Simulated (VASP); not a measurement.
LiMnAs:

```
CELL_PARAMETERS angstrom
4.26300 0.00000 0.00000
0.00000 4.26300 0.00000
0.00000 0.00000 6.17900
ATOMIC_POSITIONS crystal
As 0.50000 0.00000 0.24200
As 0.00000 0.50000 0.75800
Mn 0.50000 0.50000 0.00000
Mn 0.00000 0.00000 0.00000
Li 0.50000 0.50000 0.50000
Li 0.00000 0.00000 0.50000
```

- Program: VASP 6.6.1
- Task: relaxation of cell and atoms
- Functional: PBE
- Potentials or basis: VASP PAW PBE potentials, release 64 (As, Mn_pv, Li_sv)
- Cutoff: 600 eV
- k mesh: 5 × 5 × 4
- Occupations: fermi-dirac, width 0.05 eV
- Spin: collinear spin, antiferromagnetic start
- Starting moments: [0.0, 0.0, 4.0, -4.0, 0.0, 0.0] μB

At the start: pressure -3.3 GPa; volume 18.72 Å³/atom.

Question: How do energy, volume and symmetry change on relaxing?

Answer: Over 7 steps the energy falls by 18.0 meV/atom and the volume is 17.56 Å³/atom (-6.2 %); space group P4/nmm (No. 129, to 0.05 Å); moment 0.00 μB per cell.

Step by step:
```tsv
step	energy change (eV)	largest force (eV/Å)	pressure (GPa)	volume (Å³)
1	0.0000	0.5600	-3.33	112.29
2	-0.1007	0.1845	-0.58	106.08
3	-0.1047	0.0875	0.15	104.71
4	-0.1046	0.0766	0.23	104.56
5	-0.1066	0.0436	0.18	104.76
6	-0.1080	0.0177	0.10	105.13
7	-0.1081	0.0018	-0.03	105.36
```

Final structure:
```
CELL_PARAMETERS angstrom
4.14818 0.00000 0.00000
0.00000 4.14818 0.00000
0.00000 0.00000 6.12290
ATOMIC_POSITIONS crystal
As 0.50000 0.00000 0.23448
As 0.00000 0.50000 0.76552
Mn 0.50000 0.50000 0.00000
Mn 0.00000 0.00000 0.00000
Li 0.50000 0.50000 0.50000
Li 0.00000 0.00000 0.50000
```

Caveat: the cutoff is under 1.25 times the usual one of these potentials, so pressure, stress and relaxed cells hold a basis-set (Pulay) error.

Time and hardware: the PBE cell relaxation behind this (6 atoms in its input) took 9.5 min (wall time) on one MPI rank of Intel Xeon Platinum 8488C (Sapphire Rapids). The command was `mpirun -np 1 vasp_std > vasp.out`. The host was shared with other jobs.
